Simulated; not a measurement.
CuO (Tenorite) under changes of volume

One of the cells (10.135 Å³/atom); the others are scaled copies at fixed shape and fractional positions:

```
CELL_PARAMETERS angstrom
2.34185 -1.71130 0.00000
2.34185 1.71130 0.00000
-0.85003 0.00000 5.05787
ATOMIC_POSITIONS crystal
Cu 0.50000 0.00000 0.50000
Cu 0.00000 0.50000 0.00000
O 0.41840 0.58160 0.75000
O 0.58160 0.41840 0.25000
```

- Program: an electronic-structure code
- Functional: BLYP
- Potentials or basis: built-in PAW
- Cutoff: 420 eV (not typed: the program's choice for these potentials)
- k mesh: 10 × 10 × 5
- Occupations: fermi-dirac, width 0.05 eV
- Spin: no spin polarisation

| volume (Å³/atom) | energy over the lowest point (meV/atom) | pressure (GPa) | largest force (eV/Å) |
| --- | --- | --- | --- |
| 9.527 | ? | ? | ? |
| 9.730 | 69.01 | 21.4 | 0.089 |
| 9.932 | 44.96 | 16.7 | 0.161 |
| 10.135 | 26.58 | 12.5 | 0.227 |
| 10.338 | 13.29 | 8.7 | 0.287 |
| 10.540 | 4.59 | 5.2 | 0.342 |
| 10.743 | 0.00 | 2.1 | 0.393 |

**Question.** What does the run at 9.527 Å³/atom give?

**Answer.** Energy over the lowest point 99.40 meV/atom; pressure 26.7 GPa; largest force 0.011 eV/Å.

Worked out: A Birch-Murnaghan fit of order 3 (a polynomial in V^(-2/3)) to the other rows has its minimum at 10.90 Å³/atom, just outside them, with B0 = V·E''(V) = 143 GPa and B' = 5.0 at fixed shape and positions, which overstates the stiffness. It gives 99.56 meV/atom at 9.527 Å³/atom, against the run's 99.40, and -dE/dV = 26.9 GPa, against 26.7.

Energies are extrapolated to zero smearing.

Caveats: the run has no spin polarisation; the PAW data sets come from PBE, with cores solved anew for the run's functional, which leaves a small shift of forces and pressure.

Run times: 7 timed runs behind this (BLYP single point; inputs of 4 atoms) took 4.4 to 6.6 s of wall time each (median 6.3 s), on 2 threads of Arm Neoverse V1. Launch command: `dft run input.yaml --threads 2 --pin off --max-ram 5120MiB --backend cpu --events-out ev --progress --plain --runs-dir out`. The hosts were shared, so the times are rough. The program was a development build.
